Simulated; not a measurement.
# What is wrong with this input? (Hf$_{2}$S)

The input below was meant for crystalline Hf$_{2}$S, with PBE, plane waves and PAW.

```yaml
crystal:
  lattice:
    - [3.3742737662, 0.0, 0.0]
    - [-1.6871368831, 2.9222068008, 0.0]
    - [0.0, 0.0, 11.71740703]
  atoms:
    - { symbol: Hf, position: [0.6666666667, 0.3333333333, 0.89981164] }
    - { symbol: Hf, position: [0.3333333333, 0.6666666667, 0.39981164] }
    - { symbol: Hf, position: [0.6666666667, 0.3333333333, 0.60018836] }
    - { symbol: Hf, position: [0.3333333333, 0.6666666667, 0.10018836] }
    - { symbol: S, position: [0.0, 0.0, 0.75] }
    - { symbol: S, position: [0.0, 0.0, 0.25] }
basis:
  ecutwfc: 420
kpoints:
  mp_grid: { grid: [1, 1, 1] }
hamiltonian:
  xc: pbe
scf:
  occupations: { method: gaussian, width: 0.1 }
output:
  forces: true
  stress: true
  eigenvalues: true
```

Command:

```bash
dft run input.yaml --threads 1 --pin off --max-ram 2560MiB --backend cpu --events-out ev --progress --plain --runs-dir out
```

Output, shortened (HF is the Harris–Foulkes energy, dr2 the density residual in eV):

```text
Pseudopotential: Hf, paw, valence charge 26, recommended cutoff 420 eV (normal)
Pseudopotential: S, paw, valence charge 6, recommended cutoff 420 eV (normal)
Crystal: 6 atoms, lattice volume = 115.537 Å³
Basis set: ecut = 420 eV, 2271 PW (Γ), exchange–correlation on 48×48×160 points (8 copies of the dense FFT grid, shifted against one another)
Bands: 70, of which v1, the nominal top of the filled ones, is band 58 counted from 1 (57 counted from 0)
Symmetry: 24 space group operations
Space group: P63/mmc (ITA 194), of the structure as read, at distance tolerance 4.9e-5 Å
k-points: 1
Initial density: superposition of atomic densities, corrected by the library's trained network
SCF iter   1: HF=-64684.676652 eV  Δρ=5.25e-2  dr2=3.32e0
SCF iter   2: HF=-64684.142808 eV  Δρ=3.08e-2  dr2=1.17e0
SCF iter   3: HF=-64683.967118 eV  Δρ=5.76e-3  dr2=5.35e-2
SCF iter   4: HF=-64683.979041 eV  Δρ=3.73e-3  dr2=1.29e-2
   ...
SCF iter   7: HF=-64683.975294 eV  Δρ=7.18e-5  dr2=5.63e-6
SCF iter   8: HF=-64683.975299 eV  Δρ=1.35e-5  dr2=1.77e-7
SCF iter   9: F=-64683.975299 eV  HF=-64683.975299 eV  Δρ=4.33e-6  dr2=1.96e-8
SCF 1 converged in 9 iterations: F = -64683.975299 eV  dr2 = 1.96e-8
SCF converged after 9 iterations
Free energy (F): -64683.975299 eV
E sigma→0 (E₀):  -64683.890526 eV
Entropy (-TS):   -0.169545 eV (-28.257 meV/atom)
Fermi energy:    19.086091 eV
--- Forces (eV/Å), atoms counted from 1 ---
  atom   1  Hf    -0.00000000     0.00000000    -3.48913964
  atom   2  Hf    -0.00000000     0.00000000    -3.48913964
  atom   3  Hf    -0.00000000    -0.00000000     3.48913964
  atom   4  Hf     0.00000000     0.00000000     3.48913964
  atom   5  S     -0.00000000     0.00000000     0.00000000
  atom   6  S      0.00000000    -0.00000000     0.00000000
--- Stress (GPa, compression-positive) ---
       31.648027       0.000000       0.000000
        0.000000      31.648027      -0.000000
        0.000000      -0.000000      32.459501
  P = ⅓ Tr σ = 31.9185 GPa (319.185 kbar)
```

Task: The run finished without an error. What is wrong all the same?

Result: The fault is one k-point for a metal. One point can't sample a Fermi surface. The cure is a converged mesh.

Mended input, as a difference:

```diff
 kpoints:
-  mp_grid: { grid: [1, 1, 1] }
+  mp_grid: { grid: [12, 12, 4] }
```

Result of the mended run: no gap, a pressure of 2.19 GPa. The faulty run's energy lay 1.97 eV per atom higher.

Time of the mended run: 31 s on 1 thread of Intel(R) Xeon(R) Platinum 8259CL CPU @ 2.50GHz (Skylake/Cascade Lake), on a shared host, peak memory 0.63 GiB.